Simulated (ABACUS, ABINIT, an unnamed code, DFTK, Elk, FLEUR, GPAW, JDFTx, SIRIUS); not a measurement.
# Bi: 9 runs at one level of theory

```
CELL_PARAMETERS angstrom
2.26750 1.30914 3.93800
-2.26750 1.30914 3.93800
0.00000 -2.61828 3.93800
ATOMIC_POSITIONS crystal
Bi 0.77243 0.78624 0.75406
Bi 0.23222 0.23858 0.23225
```

Atoms were shifted at random by some hundredths of an Å from the given cell, which wasn't relaxed again for these runs.

Alike in all runs: task single point; functional PBEsol; k mesh 7 × 7 × 7; occupations fermi-dirac, width 0.05 eV; no spin polarisation; no spin-orbit coupling. Pressure is positive in compression and, in plane waves, holds the error of the finite cutoff.

| program and potentials | plane-wave cutoff (eV) | notes | pressure (GPa) | largest force (eV/Å) | energy over the undisturbed cell (meV/atom) |
| --- | --- | --- | --- | --- | --- |
| DFTK, PseudoDojo SR PBEsol 0.4.1 standard (PBEsol) | 1007 | - | 0.37 | 0.455 | - |
| JDFTx, PseudoDojo-SR-PBEsol-0.4.1-standard with smoothed tails | 898 | - | 0.33 | 0.455 | 10.00 |
| Elk, all-electron APW+lo, large basis | - | - | - | ? | - |
| ABACUS, PseudoDojo NC SR 0.4.1 PBEsol standard, plane waves | 898 | - | 0.33 | 0.456 | 10.01 |
| SIRIUS, PseudoDojo 0.4.1 PBEsol standard (scalar relativistic) | 915 | - | 0.34 | 0.456 | 10.00 |
| FLEUR, all-electron, FLAPW | - | - | - | 0.443 | 9.81 |
| ABINIT, PseudoDojo NC SR PBEsol v0.4.1 standard | 898 | - | 0.33 | 0.455 | - |
| unnamed code, all-electron LAPW, scalar-relativistic | - | - | 0.31 | 0.437 | - |
| GPAW, PAW data sets generated for this functional | 600 | - | 0.20 | 0.432 | 9.29 |

Estimate from the other rows what the run with Elk, all-electron APW+lo, large basis gave.

Largest force 0.458 eV/Å. The other rows, which needn't bracket it: pressure 0.20 to 0.37; largest force 0.432 to 0.456; energy over the undisturbed cell 9.29 to 10.01.

Timing (inputs of 2 atoms): PBEsol single point in ABINIT, 5.3 min on one thread. The times give a sense of scale. The hosts were shared, so the times are rough.
